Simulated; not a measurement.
# Calculated 27Al NMR of the central transition for AlH4NF4

Cell: a Materials Project structure (computed, not necessarily an observed phase), taken as it stands.

Space group P4_2/mbc (No. 135); a = 5.0146, c = 12.6172 Å.

```csv
site,Wyckoff,site symmetry,x,y,z
Al,4c,2/m..,0.0000,0.5000,0.5000
H,16i,1,0.6688,0.4987,0.7034
N,4b,-4..,0.5000,0.5000,0.7500
F25,8f,2..,0.0000,0.5000,0.6408
F33,8h,m..,0.1998,0.1995,0.5000
```

One atom of each set is listed.

Computed with an electronic-structure code: DFT, r2SCAN, plane waves and PAW, scalar-relativistic, 500 eV cutoff, Γ-centred 5×5×2 k-points, Fermi–Dirac smearing 0.02 eV.

27Al has I = 5/2 and Q = 146.6 mb (Pyykkö 2018); at 18.8 T its Larmor frequency is ν₀ = 208.7 MHz. Only the quadrupole interaction is simulated: positions count from each site's isotropic chemical shift, and J coupling is left out, as are shift anisotropy and dipolar coupling, which fast spinning averages.

Simulated pattern of one Al site (fast magic-angle spinning, Gaussian broadening 0.06 kHz):

(offset (kHz), height): (-3.248, 0), (-3.171, 0), (-3.094, 3), (-3.017, 4), (-2.940, 4), (-2.863, 4), (-2.786, 4), (-2.709, 4), (-2.631, 4), (-2.554, 5), (-2.477, 5), (-2.400, 5), (-2.323, 5), (-2.246, 5), (-2.169, 5), (-2.092, 5), (-2.015, 13), (-1.937, 71), (-1.860, 61), (-1.783, 43), (-1.706, 37), (-1.629, 34), (-1.552, 32), (-1.475, 31), (-1.398, 30), (-1.321, 30), (-1.243, 30), (-1.166, 30), (-1.089, 31), (-1.012, 31), (-0.935, 33), (-0.858, 35), (-0.781, 38), (-0.704, 42), (-0.627, 50), (-0.549, 68), (-0.472, 100), (-0.395, 26), (-0.318, 0), (-0.241, 0)

Question: Which |C_Q| and η does the pattern imply?

Answer: The pattern spans 2.70 kHz before broadening and its centre of gravity is at -1.25 kHz, which fixes P_Q; the places of the horns and steps fix η. That gives P_Q = 6.58 MHz, |C_Q| = 6.58 MHz and η = 0.03. The sign of C_Q can't be read from the pattern.

With these PAW files V_zz is typically within 2 to 3 % of all-electron values, but misses above 10 % occur on Al.

Hardware: 1 thread of Arm Neoverse V1 (aarch64; 8 cores open to the job, memory cap 2.5 GiB, no GPU), a shared host with a load of 0.6 a core. Wall time 1.7 min, CPU time 1.7 min, peak memory 1.4 GiB.
